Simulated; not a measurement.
## Mg vacancy in MgF₂

The calculation used DFT PBE, scalar-relativistic, plane waves, PAW. Settings: 420 eV cutoff, 2×2×2 k-mesh, shifted by half a step, Gaussian smearing of 0.01 eV, collinear spin.

Host crystal, relaxed:

```
CELL_PARAMETERS angstrom
4.69758 0.00000 0.00000
0.00000 4.69758 0.00000
0.00000 0.00000 3.09299
ATOMIC_POSITIONS crystal
Mg 0.50000 0.50000 0.50000
Mg 0.00000 0.00000 0.00000
F 0.69643 0.69643 0.00000
F 0.80357 0.19643 0.50000
F 0.30357 0.30357 0.00000
F 0.19643 0.80357 0.50000
```

Supercell of 48 atoms, rows in host cell vectors: -1 -1 2; -1 1 -2; 1 -1 -2. Atoms relax at the host's cell, keeping the symmetry that the supercell leaves at the site. The cell is small, so energies carry finite-size errors of tenths of an eV. The host's Kohn–Sham gap is 6.84 eV. Atoms are taken from and returned to the elements' standard states. Charged cells are corrected for image charges with the computed static dielectric tensor (mean 5.6) and aligned with the host's potential at far atoms (alignment terms reach 0.79 eV; the program doubts the alignment in some charges, where it is up to 0.79 eV). No band-filling term is added, and the Fermi level counts from the host's valence band top.

Starting moments were lost in some runs.

Defect: Mg vacancy set at (0.500, 0.500, 0.500) of the host cell. Before relaxation its nearest neighbours are 6 F at 2.02 Å.

```json
{"charge": "+1", "E_f at the valence band top (eV)": "13.12", "over the neutral state (eV)": "0.26", "moment (μB)": "3.00", "largest move (Å)": "0.22", "atoms near the site": "2 F at 2.03 Å, 4 F at 2.24 Å"}
{"charge": "0", "E_f at the valence band top (eV)": "12.85", "over the neutral state (eV)": "0.00", "moment (μB)": "2.00", "largest move (Å)": "0.21", "atoms near the site": "2 F at 2.05 Å, 4 F at 2.23 Å"}
{"charge": "-1", "E_f at the valence band top (eV)": "13.36", "over the neutral state (eV)": "0.51", "moment (μB)": "1.00", "largest move (Å)": "0.21", "atoms near the site": "2 F at 2.09 Å, 4 F at 2.23 Å"}
{"charge": "-2", "E_f at the valence band top (eV)": "14.83", "over the neutral state (eV)": "1.98", "moment (μB)": "0.00", "largest move (Å)": "0.23", "atoms near the site": "2 F at 2.13 Å, 4 F at 2.25 Å, 2 Mg at 2.99 Å"}
```

Among the charges computed the stable one is 0 at the valence band top, changing to -1 at 0.51 eV, changing to -2 at 1.47 eV. In charge +1 the extra carrier would gain by moving to a band edge of the host, so it isn't bound in the gap. In charge +1, -1 the cell has partly filled bands: a level of the defect may be part filled, the carrier may sit in the host's bands, or levels may cross between the k points, so transitions that involve it are doubtful.

Cost: 4 of the runs behind this (inputs of 2 to 48 atoms) needed 3.8 to 98 s of wall time each, on 1 to 4 threads of AMD EPYC 7R43 (Zen 3) or Arm Neoverse V1 (where recorded). Among them: PBE single point (48 atoms), 11 s on 4 threads; PBE relaxation (47 atoms), 98 s on 4 threads. Launch command of the longest: `dft run input.yaml --threads 4 --pin off --max-ram 6144MiB --backend cpu --events-out ev --progress --plain --runs-dir out`. This isn't a like-for-like benchmark. Some machines were shared with other jobs. The program was a development build.
